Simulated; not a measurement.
## Choice of functional: Sb

```
Sb
1.0
     3.36900    0.00000    0.00000
    -1.68450    2.91764    0.00000
     0.00000    0.00000    5.33000
Sb
2
Direct
  0.33333 0.66667 0.25000
  0.66667 0.33333 0.75000
```

Atom numbers follow the list: Sb1, Sb2.

The cell is COD entry 1539203, as deposited and not checked against the literature; nothing was relaxed.

Spin–orbit coupling is left out, though it moves levels of the heavy atoms by tenths of an eV or more.

One fixed cell is solved with several functionals by all-electron LAPW, scalar-relativistically. A positive pressure means that the functional wants a larger cell.

The runs use a Γ-centred 12×12×7 k mesh, Fermi–Dirac smearing of 0.03 eV, basis error target 0.5 meV/atom, no spin polarisation.

```csv
setting,P (GPa),"lowest level at Γ above −25 eV, from the valence-band top or, without a gap, the Fermi level (eV)"
PBE,?,-13.19
LDA,-1.34,-13.21
PBEsol,?,-13.19
r²SCAN,2.34,-13.84
```

Problem. Give the missing entry: row "PBEsol", column "P (GPa)".

Solution. -0.13.

Problem. Give the missing entry: row "PBE", column "P (GPa)".

Solution. 3.05.

Run times: 4 timed runs behind this (inputs of 2 atoms) needed 18 to 25 s of wall time each, on one thread (processor not recorded). The program was a development build.
